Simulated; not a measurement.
**SnS2 with Zr replacing Sn — gradients around a point defect**

Defect: Zr replacing Sn, neutral cell, 48 atoms; a supercell of SnS2 (space group Fd-3m) built from a Materials Project structure (computed, not necessarily an observed phase), with the ions relaxed around the defect (PBE).

Space group R-3m:H (No. 166); a = 14.7525, c = 18.0680 Å, γ = 120.00°.

| site | Wyckoff | site symmetry | x | y | z |
| --- | --- | --- | --- | --- | --- |
| Zr | 3a | -3m | 0.3333 | 0.6667 | 0.6667 |
| Sn2 | 9e | .2/m | 0.5000 | 0.0000 | 0.0000 |
| Sn5 | 18h | .m | 0.4170 | 0.8339 | 0.8323 |
| Sn7 | 18g | .2 | 0.4167 | 0.3333 | 0.8333 |
| S17 | 6c | 3m | 0.3333 | 0.6667 | 0.9129 |
| S18 | 18h | .m | 0.1667 | 0.3333 | 0.5819 |
| S21 | 18h | .m | 0.2508 | 0.5016 | 0.7502 |
| S22 | 18h | .m | 0.4177 | 0.8354 | 0.0840 |
| S23 | 36i | 1 | 0.2514 | 0.0027 | 0.7507 |

One atom of each set is listed; the run and its k-mesh use a cell of 48 atoms with edges of 10.43, 10.43, 10.43 Å.

Computed with an electronic-structure code: DFT, PBE, plane waves and PAW, scalar-relativistic, 420 eV cutoff, Γ-centred 2×2×2 k-points, Fermi–Dirac smearing 0.01 eV.

C_Q = eQV_zz/h, which is 24.18 MHz for Q = 1 b and V_zz = 10²¹ V/m²; η = (V_xx − V_yy)/V_zz.

Moments used: Q(91Zr) = -176.0 mb; Q(33S) = -69.40 mb. A dash for C_Q marks nuclei without such a moment.

(1) What gradients do the nuclei at and around the defect feel?

Answers

(1) The run is not spin-polarised.

```tsv
site	atoms alike	distance (Å)	to the next image (Å)	V_zz (10²¹ V/m²)	η	C_Q (MHz)
Zr	1	0.00	10.43	-1.32	0.00	5.61
S21	6	2.59	7.84	-8.44	0.57	14.2
Sn5	6	3.68	8.25	1.35	0.32	–
S17	2	4.45	8.66	-5.38	0.00	9.02
S18	6	4.53	8.64	-5.44	0.20	9.13
S23	12	5.82	5.86	-5.41	0.04	9.08
Sn7	6	6.39	6.39	-1.08	0.52	–
Sn2	3	7.38	7.38	-1.12	0.57	–
S22	6	7.79	7.82	-5.26	0.07	8.83
```

In the pure host the sites of S and Sn aren't cubic and carry a gradient already, which isn't given here, so their values aren't the defect's effect alone.

The impurity has 6 S at 2.59 Å.

The defect repeats with the cell of 48 atoms, so it feels its images. S23, Sn7, Sn2 and S22 lie about as near to a second image as to the first, so V_zz and η there (zeros too) aren't those beside a lone defect. The relaxation keeps the site symmetry -3m of the start, so the impurity can't leave its site; a start off the site could end lower. Without spin–orbit coupling (the program notes it for Sn and Zr) the gradients can shift by some per cent, and by up to a factor of two as the program warns.

The run behind this (48 atoms in its input) took 1.9 min on 4 threads of Arm Neoverse V1. Launch command: `dft run input.yaml --threads 4 --pin off --max-ram 8192MiB --backend cpu --events-out ev --progress --plain --runs-dir out`. The machine was shared with other jobs. The program was a development build.
